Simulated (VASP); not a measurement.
# SnS (Fm-3m) in VASP: a series of runs

Runs on SnS. Level: PBE. Tasks: relaxation of cell and atoms.

Everything below comes from runs of VASP 6.6.1. Logs are shortened: lines on timing, memory, paths and dates and some standing lists are left out, and cuts for length are marked.

## Step 1: Starting point

It takes space group Fm-3m (No. 225, cubic). Conventional cell: a = 5.800 Å, b = 5.800 Å, c = 5.800 Å, α = 90.00°, β = 90.00°, γ = 90.00°. Sn (site symmetry m-3m) has 6 S at 2.90 Å as nearest neighbours. Around S (site symmetry m-3m) lie 6 Sn at 2.90 Å.

Measurements of this composition are mostly on another form, of space group No. 62.

## Step 2: Relaxation of cell and atoms, PBE

File INCAR:

```
SYSTEM = SnS
ALGO     = Normal         ! electronic algorithm
EDIFF    = 1E-6           ! SCF threshold, eV
EDIFFG   = -0.01          ! ionic threshold
ENCUT    = 520            ! plane-wave cutoff, eV
GGA      = PE             ! functional
IBRION   = 2              ! ionic algorithm
ISIF     = 3              ! what is computed and relaxed
ISMEAR   = 0              ! smearing method
LASPH    = .TRUE.         ! aspherical terms in the spheres
LCHARG   = .FALSE.        ! write CHGCAR
LREAL    = .FALSE.        ! projectors in reciprocal space
LWAVE    = .FALSE.        ! write WAVECAR
NELM     = 120            ! most SCF steps
NSW      = 90             ! ionic steps
PREC     = Accurate       ! precision mode
SIGMA    = 0.1            ! smearing width, eV
```

File KPOINTS:

```
k-points
0
G
  8 8 8
  0 0 0
```

File POSCAR:

```
SnS
1.0
    0.0000000000      2.9000000000      2.9000000000
    2.9000000000      0.0000000000      2.9000000000
    2.9000000000      2.9000000000      0.0000000000
Sn S
1 1
Direct
    0.5000000000      0.5000000000      0.5000000000
    0.0000000000      0.0000000000      0.0000000000
```

Potentials or basis: VASP PAW PBE potentials, release 64 (Sn_d, S).

Launch:

```bash
$ cat potpaw_PBE.64/Sn_d/POTCAR potpaw_PBE.64/S/POTCAR > POTCAR
$ mpirun -np 1 vasp_std > vasp.out
```

OUTCAR:

```text
SYSTEM = SnS
   EDIFF = 1E-6
   EDIFFG = -0.01
   ENCUT = 520
   GGA = PE
   IBRION = 2
   ISIF = 3
   ISMEAR = 0
   LASPH = .TRUE.
   LREAL = .FALSE.
   NELM = 120
   NSW = 90
   PREC = Accurate

 ion  position               nearest neighbor table
   1  0.500  0.500  0.500-   2 2.90   2 2.90   2 2.90   2 2.90   2 2.90   2 2.90
   2  0.000  0.000  0.000-   1 2.90   1 2.90   1 2.90   1 2.90   1 2.90   1 2.90

  LATTYP: Found a face centered cubic cell.
 ALAT       =     5.8000000000

  Lattice vectors:

 A1 = (   0.0000000000,   2.9000000000,   2.9000000000)
 A2 = (   2.9000000000,   0.0000000000,   2.9000000000)
 A3 = (   2.9000000000,   2.9000000000,   0.0000000000)

Analysis of symmetry for initial positions (statically):
=====================================================================
 Subroutine PRICEL returns:
 Original cell was already a primitive cell.

 Routine SETGRP: Setting up the symmetry group for a
 face centered cubic supercell.

 Subroutine GETGRP returns: Found 48 space group operations
 (whereof 48 operations were pure point group operations)
 out of a pool of 48 trial point group operations.

The static configuration has the point symmetry O_h .

Analysis of symmetry for dynamics (positions and initial velocities):
=====================================================================
 Subroutine PRICEL returns:
 Original cell was already a primitive cell.

 Routine SETGRP: Setting up the symmetry group for a
 face centered cubic supercell.

 Subroutine GETGRP returns: Found 48 space group operations
 (whereof 48 operations were pure point group operations)
 out of a pool of 48 trial point group operations.

The dynamic configuration has the point symmetry O_h .

 Subroutine INISYM returns: Found 48 space group operations
 (whereof 48 operations are pure point group operations),
 and found     1 'primitive' translations

----------------------------------------------------------------------------------------

                                     Primitive cell

  volume of cell :      48.7780

  direct lattice vectors                    reciprocal lattice vectors
     0.000000000  2.900000000  2.900000000    -0.172413793  0.172413793  0.172413793
     2.900000000  0.000000000  2.900000000     0.172413793 -0.172413793  0.172413793
     2.900000000  2.900000000  0.000000000     0.172413793  0.172413793 -0.172413793

  length of vectors
     4.101219331  4.101219331  4.101219331     0.298629450  0.298629450  0.298629450

  position of ions in fractional coordinates (direct lattice)
     0.500000000  0.500000000  0.500000000
     0.000000000  0.000000000  0.000000000

  ion indices of the primitive-cell ions
   primitive index   ion index
                 1           1
                 2           2

----------------------------------------------------------------------------------------

 KPOINTS: k-points

Automatic generation of k-mesh.
 Grid dimensions read from file:
 generate k-points for:    8    8    8

 Generating k-lattice:

  Cartesian coordinates                     Fractional coordinates (reciprocal lattice)
    -0.021551724  0.021551724  0.021551724     0.125000000  0.000000000  0.000000000
     0.021551724 -0.021551724  0.021551724     0.000000000  0.125000000  0.000000000
     0.021551724  0.021551724 -0.021551724     0.000000000  0.000000000  0.125000000

  Length of vectors
     0.037328681  0.037328681  0.037328681

  Shift w.r.t. Gamma in fractional coordinates (k-lattice)
     0.000000000  0.000000000  0.000000000

 Subroutine IBZKPT returns following result:
 ===========================================

 Found     29 irreducible k-points:

 Following reciprocal coordinates:
            Coordinates               Weight
  0.000000  0.000000  0.000000      1.000000
  0.125000  0.000000  0.000000      8.000000
  0.250000  0.000000  0.000000      8.000000
  0.375000  0.000000  0.000000      8.000000
  0.500000  0.000000  0.000000      4.000000
  0.125000  0.125000  0.000000      6.000000
[... 16 lines left out ...]
  0.500000  0.250000  0.125000     48.000000
 -0.375000  0.250000  0.125000     24.000000
 [... further k-points ...]
   k-points           NKPTS =     29   k-points in BZ     NKDIM =     29   number of bands    NBANDS=     14
   number of dos      NEDOS =    301   number of ions     NIONS =      2
   total plane-waves  NPLWV =  32768
   dimension x,y,z NGX =    32 NGY =   32 NGZ =   32
   dimension x,y,z NGXF=    64 NGYF=   64 NGZF=   64
   ions per type =               1   1
   NGX,Y,Z   is equivalent  to a cutoff of  12.97, 12.97, 12.97 a.u.
   NGXF,Y,Z  is equivalent  to a cutoff of  25.94, 25.94, 25.94 a.u.
 SYSTEM =  SnS
   PREC   = accura    normal or accurate (medium, high low for compatibility)
   ISTART =      0    job   : 0-new  1-cont  2-samecut
   ICHARG =      2    charge: 1-file 2-atom 10-const
   ISPIN  =      1    spin polarized calculation?
   LNONCOLLINEAR =      F non collinear calculations
   LSORBIT =      F    spin-orbit coupling
   LASPH  =      T    aspherical Exc in radial PAW
   ENCUT  =  520.0 eV  38.22 Ry    6.18 a.u.   7.63  7.63  7.63*2*pi/ulx,y,z
   NELM   =    120;   NELMIN=  2; NELMDL= -5     # of ELM steps
   EDIFF  = 0.1E-05   stopping-criterion for ELM
   LREAL  =      F    real-space projection
   EDIFFG = -.1E-01   stopping-criterion for IOM
   NSW    =     90    number of steps for IOM
   IBRION =      2    ionic relax: 0-MD 1-quasi-New 2-CG
   NFREE  =      1    steps in history (QN), initial steepest desc. (CG)
   ISIF   =      3    stress and relaxation
   ISYM   =      2    0-nonsym 1-usesym 2-fastsym
   POTIM  = 0.5000    time-step for ionic-motion
   TEBEG  =    0.0;   TEEND  =   0.0 temperature during run
   PSTRESS=    0.0 pullay stress
   NELECT =      20.0000    total number of electrons
   NUPDOWN=      -1.0000    fix difference up-down
   EMIN   =  10.00;   EMAX   =-10.00  energy-range for DOS
   EFERMI =   0.00;   METHOD = LEGACY
   ISMEAR =     0;   SIGMA  =   0.10  broadening in eV -4-tet -1-fermi 0-gaus
   EFERMI_NEDOS =   21; number of points for ismear=-14 and -15
   IALGO  =     38    algorithm
   IMIX   =      4    mixing-type and parameters
     AMIX     =   0.40;   BMIX     =  1.00
     AMIX_MAG =   1.60;   BMIX_MAG =  1.00
  volume/ion in A,a.u.               =      24.39       164.59
  Fermi-wavevector in a.u.,A,eV,Ry     =   1.216214  2.298312 20.125434  1.479178
  Thomas-Fermi vector in A             =   2.351576
   LORBIT       =      0    0 simple, 1 ext, 2 COOP (PROOUT), +10 PAW based schemes
   GGA     = PE    functional components
   LHFCALC =     F    Hartree Fock is set to
   AEXX    =    0.0000 exact exchange contribution
   IVDW    =     0    specifies the selected vdW correction
   LEPSILON=     F    determine dielectric tensor
   LRPA    =     F    only Hartree local field effects (RPA)
 conjugate gradient relaxation of ions
 non-spin polarized calculation
 Gauss-broadening in eV      SIGMA  =   0.10
  energy-cutoff  :      520.00
  volume of cell :       48.78
 maximum number of plane-waves:      1363
 NGX is ok and might be reduce to    32
   NGX = 15   NGY = 15   NGZ = 15

--------------------------------------- Ionic step        1  -------------------------------------------

 number of electron      19.9999995 magnetization

 Free energy of the ion-electron system (eV)
  ---------------------------------------------------
  ext. energy  EPLUGINS =         0.00000000
  ---------------------------------------------------
  free energy    TOTEN  =        -8.77834151 eV

  energy without entropy =       -8.77834143  energy(sigma->0) =       -8.77834147

------------------------ aborting loop because EDIFF is reached ----------------------------------------

  FORCE on cell =-STRESS in cart. coord.  units (eV):
  Direction    XX          YY          ZZ          XY          YZ          ZX
  --------------------------------------------------------------------------------------
  -------------------------------------------------------------------------------------
  Total        0.3746298      0.3746298      0.3746298     -0.0000000     -0.0000000     -0.0000000
  in kB       12.3052070     12.3052070     12.3052070     -0.0000000     -0.0000000     -0.0000000
  external PRESSURE =      12.3052070 kB  Pullay stress =       0.0000000 kB

 VOLUME and BASIS-vectors are now :
 -----------------------------------------------------------------------------
  energy-cutoff  :      520.00
  volume of cell :       48.78
      direct lattice vectors                 reciprocal lattice vectors
     0.000000000  2.900000000  2.900000000    -0.172413793  0.172413793  0.172413793
     2.900000000  0.000000000  2.900000000     0.172413793 -0.172413793  0.172413793
     2.900000000  2.900000000  0.000000000     0.172413793  0.172413793 -0.172413793
[... 37 lines left out ...]
 POSITION                                       TOTAL-FORCE (eV/Angst)
 -----------------------------------------------------------------------------------
      2.92621      2.92621      2.92621        -0.000000      0.000000      0.000000
      2.92621      2.92621     -0.00000         0.000000     -0.000000     -0.000000
 -----------------------------------------------------------------------------------
    total drift:                                0.000000     -0.000000      0.000000

  FREE ENERGIE OF THE ION-ELECTRON SYSTEM (eV)
  ---------------------------------------------------
  free  energy   TOTEN  =        -8.7823041437 eV

  energy  without entropy=       -8.7823023938  energy(sigma->0) =       -8.78230327

--------------------------------------- Ionic step        3  -------------------------------------------

 number of electron      19.9999991 magnetization

 Free energy of the ion-electron system (eV)
  ---------------------------------------------------
  ext. energy  EPLUGINS =         0.00000000
  ---------------------------------------------------
  free energy    TOTEN  =        -8.78250673 eV

  energy without entropy =       -8.78250569  energy(sigma->0) =       -8.78250621

 E-fermi :   6.6312     XC(G=0):  -9.7157

 val. band max:        6.3714841515   @ k =   0.5000   0.0000   0.0000
 cond. band min:       6.8909552833   @ k =   0.5000   0.0000   0.0000
 fundamental gap:      0.5194711318
 Fermi energy:         6.6311562852

 k-point     1 :       0.0000    0.0000    0.0000
  band No.  band energies     occupation
      1     -15.3105      2.00000
      2     -15.3105      2.00000
      3     -15.3105      2.00000
      4     -15.3011      2.00000
      5     -15.3011      2.00000
      6      -7.5087      2.00000
      7       1.4423      2.00000
      8       3.8167      2.00000
      9       3.8167      2.00000
     10       3.8167      2.00000
     11      11.0613      0.00000
     12      11.0613      0.00000
     13      11.0613      0.00000
     14      12.3401      0.00000

 k-point     2 :       0.1250    0.0000    0.0000
  band No.  band energies     occupation
      1     -15.3099      2.00000
      2     -15.3090      2.00000
      3     -15.3090      2.00000
      4     -15.3014      2.00000
      5     -15.3014      2.00000
      6      -7.3877      2.00000
      7       0.7789      2.00000
      8       3.8347      2.00000
      9       3.8347      2.00000
     10       4.3691      2.00000
[... 362 lines left out ...]
 k-point    24 :      -0.3750    0.2500    0.1250
  band No.  band energies     occupation
      1     -15.3183      2.00000
      2     -15.3075      2.00000
      3     -15.3019      2.00000
      4     -15.2973      2.00000
      5     -15.2902      2.00000
      6      -6.2847      2.00000
      7      -1.3507      2.00000
      8       2.3927      2.00000
      9       2.9631      2.00000
     10       5.3909      2.00000
     11       7.5009      0.00000
     12       9.3455      0.00000
     13      10.1609      0.00000
     14      13.8667      0.00000

 [... further k-points ...]

------------------------ aborting loop because EDIFF is reached ----------------------------------------

  FORCE on cell =-STRESS in cart. coord.  units (eV):
  Direction    XX          YY          ZZ          XY          YZ          ZX
  --------------------------------------------------------------------------------------
  -------------------------------------------------------------------------------------
  Total       -0.0120984     -0.0120984     -0.0120984      0.0000000     -0.0000000      0.0000000
  in kB       -0.3884662     -0.3884662     -0.3884662      0.0000000     -0.0000000      0.0000000
  external PRESSURE =      -0.3884662 kB  Pullay stress =       0.0000000 kB

 VOLUME and BASIS-vectors are now :
 -----------------------------------------------------------------------------
  energy-cutoff  :      520.00
  volume of cell :       49.90
      direct lattice vectors                 reciprocal lattice vectors
     0.000000000  2.922029100  2.922029100    -0.171113970  0.171113970  0.171113970
     2.922029100 -0.000000000  2.922029100     0.171113970 -0.171113970  0.171113970
     2.922029100  2.922029100 -0.000000000     0.171113970  0.171113970 -0.171113970

 POSITION                                       TOTAL-FORCE (eV/Angst)
 -----------------------------------------------------------------------------------
      2.92203      2.92203      2.92203        -0.000000     -0.000000      0.000000
      0.00000      0.00000      0.00000         0.000000      0.000000     -0.000000
 -----------------------------------------------------------------------------------
    total drift:                                0.000000     -0.000000      0.000000

  FREE ENERGIE OF THE ION-ELECTRON SYSTEM (eV)
  ---------------------------------------------------
  free  energy   TOTEN  =        -8.7825067273 eV

  energy  without entropy=       -8.7825056863  energy(sigma->0) =       -8.78250621

 reached required accuracy - stopping structural energy minimisation
```

Run time: 30 s. Hardware: 1 thread of Intel Xeon Platinum 8259CL at 2.50GHz (Skylake/Cascade Lake), shared host; peak memory 0.19 GiB.

What came out:

```
Free energy                            : -8.7825 eV
Relaxed volume                         : 24.95 Å³/atom
Relaxed cell                           : a = 4.132 Å, b = 4.132 Å, c = 4.132 Å, α = 60.00°, β = 60.00°, γ = 60.00°
Space group after relaxing (to 0.05 Å) : Fm-3m (No. 225)
Energy gained by relaxing              : 2.1 meV/atom
Ionic steps                            : 3
Pressure after relaxing                : 0.0 GPa
Band gap on the k mesh                 : 0.52 eV, direct
```

Step by step:
| step | energy change (eV) | largest force (eV/Å) | pressure (GPa) | volume (Å³) |
| --- | --- | --- | --- | --- |
| 1 | 0.0000 | 0.0000 | 1.23 | 48.78 |
| 2 | -0.0040 | 0.0000 | -0.19 | 50.11 |
| 3 | -0.0042 | 0.0000 | -0.04 | 49.90 |

Final structure:
```cif
data_structure
_symmetry_space_group_name_H-M 'P 1'
_symmetry_Int_Tables_number 1
_cell_length_a 4.1324
_cell_length_b 4.1324
_cell_length_c 4.1324
_cell_angle_alpha 60.000
_cell_angle_beta 60.000
_cell_angle_gamma 60.000
_cell_volume 49.90
loop_
_atom_site_label
_atom_site_type_symbol
_atom_site_fract_x
_atom_site_fract_y
_atom_site_fract_z
_atom_site_occupancy
Sn1 Sn 0.50000 0.50000 0.50000 1
S1 S 0.00000 0.00000 0.00000 1
```

Caveat: spin-orbit coupling is left out, which moves the levels of the heavy elements.

## Step 3: Relaxation of cell and atoms, PBE

This run uses another cell than the first one, of 24.95 Å³/atom, 1.023 times its volume.

INCAR, as its differences from that of step 2:

```diff
@@ -2,4 +2,4 @@
 ALGO     = Normal         ! electronic algorithm
-EDIFF    = 1E-6           ! SCF threshold, eV
-EDIFFG   = -0.01          ! ionic threshold
+EDIFF    = 1E-7           ! SCF threshold, eV
+EDIFFG   = -0.005         ! ionic threshold
 ENCUT    = 520            ! plane-wave cutoff, eV
@@ -14,3 +14,4 @@
 NELM     = 120            ! most SCF steps
-NSW      = 90             ! ionic steps
+NSW      = 60             ! ionic steps
+POTIM    = 0.3            ! step
 PREC     = Accurate       ! precision mode
```

KPOINTS is that of step 2.

File POSCAR:

```
SnS                                     
1.0
    0.0000000000      2.9220291001      2.9220291001
    2.9220291001     -0.0000000000      2.9220291001
    2.9220291001      2.9220291001     -0.0000000000
  Sn              S             
     1     1
Direct
     0.5000000000000000    0.5000000000000000    0.5000000000000000
     0.0000000000000000    0.0000000000000000    0.0000000000000000
```

Potentials or basis: VASP PAW PBE potentials, release 64 (Sn_d, S).

Launch:

```bash
$ cat potpaw_PBE.64/Sn_d/POTCAR potpaw_PBE.64/S/POTCAR > POTCAR
$ mpirun -np 1 vasp_std > vasp.out
```

Run time: 23 s. Hardware: 1 thread of Intel Xeon Platinum 8259CL at 2.50GHz (Skylake/Cascade Lake), shared host; peak memory 0.18 GiB.

It converged, with:

```
Free energy                            : -8.7829 eV
Relaxed volume                         : 24.94 Å³/atom
Relaxed cell                           : a = 4.132 Å, b = 4.132 Å, c = 4.132 Å, α = 60.00°, β = 60.00°, γ = 60.00°
Space group after relaxing (to 0.05 Å) : Fm-3m (No. 225)
Energy gained by relaxing              : 0.0 meV/atom
Ionic steps                            : 2
Pressure after relaxing                : 0.0 GPa
Band gap on the k mesh                 : 0.52 eV, direct
```

Final structure:
```
Sn S
1.0
     0.00000    2.92159    2.92159
     2.92159    0.00000    2.92159
     2.92159    2.92159    0.00000
Sn S
1 1
Direct
  0.50000 0.50000 0.50000
  0.00000 0.00000 0.00000
```

Levels at points of the mesh, in eV from the valence-band top:
| k point | band 8 | band 9 | band 10 | band 11 | band 12 | band 13 |
| --- | --- | --- | --- | --- | --- | --- |
| (0.00, 0.00, 0.00) | -2.56 | -2.56 | -2.56 | 4.69 | 4.69 | 4.69 |
| (0.50, 0.00, 0.00) | -2.35 | -2.35 | 0.00 | 0.52 | 1.43 | 1.43 |
| (0.50, 0.50, 0.00) | -5.73 | -3.90 | -3.90 | 3.08 | 5.30 | 5.30 |

Caveat: spin-orbit coupling is left out, which moves the levels of the heavy elements.
